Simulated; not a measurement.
## A sheet of HfSeS under strain

A free-standing layer, 3 atoms in a cell of 3.675 × 3.675 Å at 120° (P3m1), 3.04 Å between its outer nuclei. The program: PBE+D3(BJ), PAW, 420 eV, 9×9×1 mesh. It is strained by x per cent equally along both axes, atoms relaxed; y is the tensile stress along x per length. The small cell can't ripple, as a free sheet would under compression.

```tsv
x (%)	y (N/m)
-4.0	-4.37
-2.0	-2.00
0.0	0.00
2.0	1.69
4.0	3.10
7.0	?
```

Task: Fit y = c1 x + c2 x² to the other rows, give the stiffness, and predict the missing row.

Result: Least squares on the rows shown. y = 0.9315 x − 0.03963 x². The stiffness C11 + C12 is 100 c1 = 93 N/m, and the parabola would peak at x = 12 %, far outside the rows, so that is no strength. At x = 7.0 the fit asked for gives 4.58 N/m. The run gave 4.79 N/m, so the fit is 0.21 N/m too low, 2.3 % of the span of the series, against an rms of 0.01 N/m on the fitted rows. The row lies outside the fitted range. With a term in x³ added, a fit to the same known rows predicts 4.81 N/m, so most of the miss is curvature that the known rows already hold.

Spin–orbit coupling is left out, which can shift energies with elements as heavy as these.

Wall time of the runs with 3 atoms in the input, where recorded: PBE+D3(BJ) cell relaxation (2 runs), 13 to 46 s each on 2 to 4 threads; PBE+D3(BJ) relaxation (5 runs), 39 to 53 s each on one thread. They ran on Arm Neoverse V1 (where recorded). Each time covers all that its run computed. Some hosts were shared with other jobs. The program was a development build.
